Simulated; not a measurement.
**Cu$_{3}$SbS$_{4}$: reading a single point**

```yaml
crystal:
  lattice:
    - [-2.71962, 2.71962, 5.42970]
    - [2.71962, -2.71962, 5.42970]
    - [2.71962, 2.71962, -5.42970]
  atoms:
    - { symbol: S, position: [0.61685, 0.61685, 0.49154] }
    - { symbol: S, position: [0.38315, 0.87469, 0.00000] }
    - { symbol: S, position: [0.12531, 0.12531, 0.50846] }
    - { symbol: S, position: [0.87469, 0.38315, 0.00000] }
    - { symbol: Sb, position: [0.00000, 0.00000, 0.00000] }
    - { symbol: Cu, position: [0.25000, 0.75000, 0.50000] }
    - { symbol: Cu, position: [0.75000, 0.25000, 0.50000] }
    - { symbol: Cu, position: [0.50000, 0.50000, 0.00000] }
```

Single point with r2SCAN, with U_eff = 1.75 eV on Cu d (all-electron-ortho-atomic projectors), collinear spin. Cutoff 500 eV, PAW datasets, 5×5×5 Γ-centred k mesh, tetrahedron filling.

The state carries no moments; the state need not be the lowest.

(1) Which element gives electrons and which takes them?

(2) Where is the largest force?

(3) Metal or insulator? Give the gap.

(4) What is the character of the valence top and the conduction bottom?

Origin: a database entry at a rescaled volume. 

Run time, from a saved density: 2.8 min on 1 thread of Intel(R) Xeon(R) 6975P-C (Granite Rapids) (shared host), peak memory 1.9 GiB. The time holds forces, stress, Bader, DOS, bands, ELF.

Results:

(1) Bader charges in e: Cu +0.53, Sb +1.53, S -0.78. In the mean Sb gives up most and S takes most.

(2) The largest is on S3 (and as large on other atoms): 0.25 eV/Å, components (0.15, 0.15, -0.14). It makes 72° with the line to a nearest neighbour, Cu6 at 2.33 Å.

(3) The gap is 0.17 eV, direct at the points sampled. A semilocal functional usually gives too small a gap.

(4) Within 0.7 eV of the edges, the states project mainly on S p (48 %) and Cu d (47 %) below the gap and on S p (58 %) and Sb s (23 %) above it.
